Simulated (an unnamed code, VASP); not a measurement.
## GaSb, level by level in two programs

```xyz
2
Lattice="0.0000 3.0793 3.0793 3.0793 0.0000 3.0793 3.0793 3.0793 0.0000" Properties=species:S:1:pos:R:3 pbc="T T T"
Sb    4.6189    4.6189    4.6189
Ga    0.0000    0.0000    0.0000
```

Single points on this cell with VASP 6.6.1 and the unnamed code. Each row is one pair of runs. Alike in all rows: spin: off; k mesh: 8 × 8 × 8; smearing: fermi-dirac, width 0.05 eV; VASP's potentials, cutoff: VASP PAW PBE potentials, release 64 (Sb, Ga_d), 520 eV.

| level | unnamed code's potentials, cutoff | gap on the k mesh at the Fermi level (eV), VASP | gap on the k mesh at the Fermi level (eV), the unnamed code | pressure (GPa), VASP | pressure (GPa), the unnamed code |
| --- | --- | --- | --- | --- | --- |
| RPBE | unnamed-code PAW, 420 eV | none | none | 2.9 | 2.8 |
| revPBE+D3(BJ) | unnamed-code PAW, 420 eV | none | none | -1.3 | -1.4 |
| BLYP+D4 | unnamed-code PAW, 420 eV | none | none | -0.4 | -0.6 |
| r2SCAN | unnamed-code PAW, 500 eV | 0.30 | 0.32 | -0.6 | -0.7 |
| r2SCAN+rVV10 | unnamed-code PAW, 500 eV | 0.30 | 0.31 | -1.2 | -1.4 |
| RPBE+D3(BJ) | unnamed-code PAW, 420 eV | none | none | -6.3 | -6.3 |

Gap on the k mesh at the fermi level (eV): the two programs differ by at most 0.016; pressure (GPa): the two programs differ by at most 0.22.

A gap of «none» marks a metal or a gap that the smearing closes.

Caveats: pairwise dispersion overbinds metals, which lowers pressure and volume (some rows); spin-orbit coupling is left out, which moves the levels of the heavy elements (some rows); the PAW data sets were made with another functional, which shifts forces and pressure a little (VASP); this crystal is a semiconductor, whose small gap the functional closes, so the metal is an error of the method (VASP); the PAW data sets come from PBE, with cores solved anew for the run's functional, which leaves a small shift of forces and pressure (unnamed code).

Wall times: RPBE+D3(BJ) single point in the unnamed code, 1.7 s on 2 threads; BLYP+D4 single point in the unnamed code, 1.9 s on 2 threads. Between them, the runs used 1 to 2 threads of various AMD EPYC, Arm Neoverse and Intel Xeon processors. The times give a sense of scale, and aren't a controlled comparison. The hosts were shared, so the times are rough. The unnamed code was a development build.
